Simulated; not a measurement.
**AgBr: the effect of functional**

Crystal: AgBr.

```xyz
2
Lattice="0.0000 2.8314 2.8314 2.8314 0.0000 2.8314 2.8314 2.8314 0.0000" Properties=species:S:1:pos:R:3 pbc="T T T"
Ag    0.0000    0.0000    0.0000
Br    2.8314    2.8314    2.8314
```

The cell isn't the ideal one: volume scaled by 0.96.

Alike in all runs:

```yaml
Program: an electronic-structure code
Task: single point
Potentials_or_basis: all-electron LAPW, scalar-relativistic
Cutoff: 222 eV (chosen from the basis error)
Basis_error_allowed: 0.001 eV/atom
k_mesh: 8 × 8 × 8
Occupations: fermi-dirac, width 0.05 eV
Spin: no spin polarisation
```

| functional | gap on the mesh (eV) | pressure (GPa) |
| --- | --- | --- |
| LDA | 0.37 | -2.4 |
| PBEsol | ? | ? |
| r2SCAN | 1.30 | 3.4 |

**Question.** What does the run with functional PBEsol give?

**Answer.** gap on the mesh 0.50 eV; pressure 0.3 GPa.

A k mesh can miss the band edges.

Wall time of the runs with 2 atoms in the input: r2SCAN single point, 8.3 s; PBEsol single point, 11 s; LDA single point, 11 s. They ran on one thread of AMD EPYC 7R13 (Zen 3). Each time covers all that its run computed. The hosts were shared with other jobs. The program was a development build.
